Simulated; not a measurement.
The system is YbSi2.

```
CELL_PARAMETERS angstrom
3.77100 0.00000 0.00000
-1.88550 3.26578 0.00000
0.00000 0.00000 4.09800
ATOMIC_POSITIONS crystal
Yb 0.00000 0.00000 0.00000
Si 0.66667 0.33333 0.50000
Si 0.33333 0.66667 0.50000
```

Base run:

* Program: an electronic-structure code
* Functional: r2SCAN
* Potentials or basis: all-electron LAPW, scalar-relativistic
* Cutoff: 250 eV (chosen from the basis error)
* Basis error allowed: 0.002 eV/atom
* k mesh: 8 × 8 × 7
* Occupations: fermi-dirac, width 0.05 eV
* Spin: collinear spin, ferromagnetic start
* Starting moments: [1.0, 0.0, 0.0] μB

Its results: pressure 14.1 GPa; net moment 0.00 μB per cell.

Task: The run is repeated on the same cell with these changes: functional from r2SCAN to PBEsol. What comes out?

Result: Pressure 11.2 GPa; net moment 0.00 μB per cell.

Caveats: an open f shell can end in a state above the lowest; the starting moments weren't kept.

Wall-clock times with 3 atoms in the input: PBEsol band structure, 21 s; r2SCAN band structure, 31 s. They ran on 4 threads of Arm Neoverse V2. This isn't a like-for-like benchmark. The hosts were shared, and the program was a development build.
